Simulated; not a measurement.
## Density of states of LaAlGe

```yaml
crystal:
  lattice:
    - [-2.16800, 2.16800, 7.41400]
    - [2.16800, -2.16800, 7.41400]
    - [2.16800, 2.16800, -7.41400]
  atoms:
    - { symbol: La, position: [0.75000, 0.75000, 0.00000] }
    - { symbol: La, position: [0.50000, 0.00000, 0.50000] }
    - { symbol: Al, position: [0.33230, 0.33230, 0.00000] }
    - { symbol: Al, position: [0.08230, 0.58230, 0.50000] }
    - { symbol: Ge, position: [0.16600, 0.16600, 0.00000] }
    - { symbol: Ge, position: [0.91600, 0.41600, 0.50000] }
```

The cell is COD entry 4343609, as deposited and not checked against the literature; nothing was relaxed.

Spin–orbit coupling is left out, though it moves levels of the heavy atoms by tenths of an eV or more.

All numbers below come from an electronic-structure code, DFT, PBE, all-electron LAPW, scalar-relativistic.

Settings: a Γ-centred 7×7×9 k mesh, Fermi–Dirac smearing of 0.05 eV, basis error target 0.5 meV/atom, no spin polarisation; this mesh doesn't keep the crystal's whole symmetry, which leaves small spurious terms.

States per eV and cell, averaged over 0.6 eV, from -10.6 to 1.2 eV, with energies (bin centres) from the Fermi level; empty bins are left out. The partial columns, the largest 4 alone, are projections on Löwdin-orthogonalised atomic shells (those that the program's projection atoms carry: the occupied ones and, for some elements, an empty d or f shell; other empty shells have no column), summed over atoms of an element. Weights on diffuse s and p shells depend on that basis and aren't pure angular character.

```tsv
E (eV)	total	La 5d	Ge 4p	Al 3p	La 4f
-10.4	0.13	0.00	0.00	0.00	0.00
-9.8	1.01	0.03	0.02	0.09	0.00
-9.2	3.47	0.34	0.07	0.50	0.01
-8.6	2.05	0.21	0.01	0.48	0.01
-6.2	1.64	0.26	0.59	0.04	0.01
-5.6	1.55	0.23	0.56	0.08	0.01
-5.0	0.99	0.12	0.36	0.11	0.01
-4.4	1.92	0.20	0.73	0.36	0.02
-3.8	0.49	0.07	0.18	0.10	0.01
-3.2	3.78	0.54	1.67	1.07	0.03
-2.6	4.25	0.80	1.96	1.08	0.05
-2.0	2.74	0.61	1.39	0.47	0.04
-1.4	4.06	1.51	1.52	0.72	0.08
-0.8	3.76	1.89	0.39	1.14	0.10
-0.2	1.50	0.91	0.15	0.25	0.09
0.4	3.34	1.21	0.32	0.53	0.62
1.0	5.75	1.68	0.45	0.66	2.13
```

(1) Which of the resolved shells contributes most within 0.3 eV of the Fermi level?

(2) Where is the centre of the filled La 5d states between -14 eV and the top of the filled states?

Answers

(1) La 5d, with 49 % of all states there; Al 3p follows with 16 %.

(2) -2.44 eV from the Fermi level.

The run behind this (6 atoms in its input) took 3.3 min of wall time on 2 threads (processor not recorded). The program was a development build.
